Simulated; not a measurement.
Starting structure of a cell relaxation (symmetry kept):

```cif
data_structure
_symmetry_space_group_name_H-M 'P 1'
_symmetry_Int_Tables_number 1
_cell_length_a 2.7474
_cell_length_b 2.7474
_cell_length_c 4.1188
_cell_angle_alpha 90.000
_cell_angle_beta 90.000
_cell_angle_gamma 120.000
_cell_volume 26.92
loop_
_atom_site_label
_atom_site_type_symbol
_atom_site_fract_x
_atom_site_fract_y
_atom_site_fract_z
_atom_site_occupancy
Mn1 Mn 0.00000 0.00000 0.00000 1
Ga1 Ga 0.33333 0.66667 0.50000 1
```

Theory: DFT PBE, scalar-relativistic, plane waves, PAW.

Settings: cutoff 420 eV, Γ-centred mesh 18×18×10 on the computed 2-atom cell, Gaussian smearing of 0.10 eV; collinear spin from starting moments 2.69 0 μB.

**Question.** What does it relax to?

**Answer.** The volume falls by 0.15 Å³/atom to 13.31 Å³/atom, and the energy falls by 0.6 meV/atom. The cell ends with a moment of 1.90 μB (only this magnetic start was tried). Final structure:
```
Mn Ga
1.0
     2.73694    0.00000    0.00000
    -1.36847    2.37026    0.00000
     0.00000    0.00000    4.10396
Mn Ga
1 1
Direct
  0.00000 0.00000 0.00000
  0.33333 0.66667 0.50000
```

Course of the relaxation (steps run on the plane waves of an earlier cell, and the basis is chosen afresh near the end, so energy and pressure can step there; trial steps that raised the energy were taken back; energies are free energies):

| step | E − E_final (meV/atom) | P (GPa) | V (Å³/atom) |
| --- | --- | --- | --- |
| 1 | 0.6 | -1.24 | 13.46 |
| 2 | 0.0 | -0.42 | 13.36 |
| 3 | -0.1 | 0.03 | 13.31 |
| 4 | 0.0 | 0.03 | 13.31 |

Only parallel moments were tried here.

Timing: a run of the PBE cell relaxation behind this (2 atoms in its input) took 4.5 min (wall time) on one thread of Intel Xeon at 2.5 GHz (Skylake/Cascade Lake), with a peak memory of 0.58 GiB. Command: `dft run input.yaml --threads 1 --pin off --max-ram 2560MiB --backend cpu --events-out ev --progress --plain --runs-dir out`. The host was shared with other jobs. The program was a development build.
